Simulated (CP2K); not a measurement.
CoO:

```
CELL_PARAMETERS angstrom
3.16379 0.00000 0.00000
1.54099 2.76314 0.00000
1.54099 0.90503 2.61072
ATOMIC_POSITIONS crystal
Co 0.99898 0.99898 0.99898
O 0.75102 0.75102 0.75102
```

Measurements of this composition are mostly on another form, of space group No. 225.

Base run:

* Program: CP2K 2026.2
* Functional: r2SCAN
* Potentials or basis: POTENTIAL_UZH Co GTH-SCAN-q17, O GTH-SCAN-q6; TZVP-MOLOPT-SCAN-GTH basis
* Density cutoff: 17007 eV
* k mesh: 10 × 10 × 10
* Occupations: fermi-dirac, width 0.01 eV
* Spin: collinear spin, ferromagnetic start
* Starting moments: [2.0, 0.0] μB

Its results: pressure 5.8 GPa; site moments Co +2.72; O +0.28 μB; largest force 0.417 eV/Å.

Q: The run is repeated on the same cell with these changes: functional from r2SCAN to TASK; ngrids from 5 to 4. What comes out?

A: Pressure 10.3 GPa; site moments Co +2.64; O +0.36 μB; largest force 0.344 eV/Å.

Caveats: the basis of atomic orbitals isn't converged, which shifts pressures, moduli and gaps; a cell with one magnetic atom can't hold antiferromagnetic order, which such compounds often take; the potentials were made for another functional, which shifts forces and pressure (some runs).

Wall times with 2 atoms in the input: r2SCAN band structure, 3.3 min; TASK band structure, 10 min. They ran on one thread of Arm Neoverse V2. Launch command: `OMP_NUM_THREADS=1 cp2k.psmp -i coo_bands.inp -o coo_bands.out`. This isn't a like-for-like benchmark. The hosts were shared with other jobs, which can slow a run.
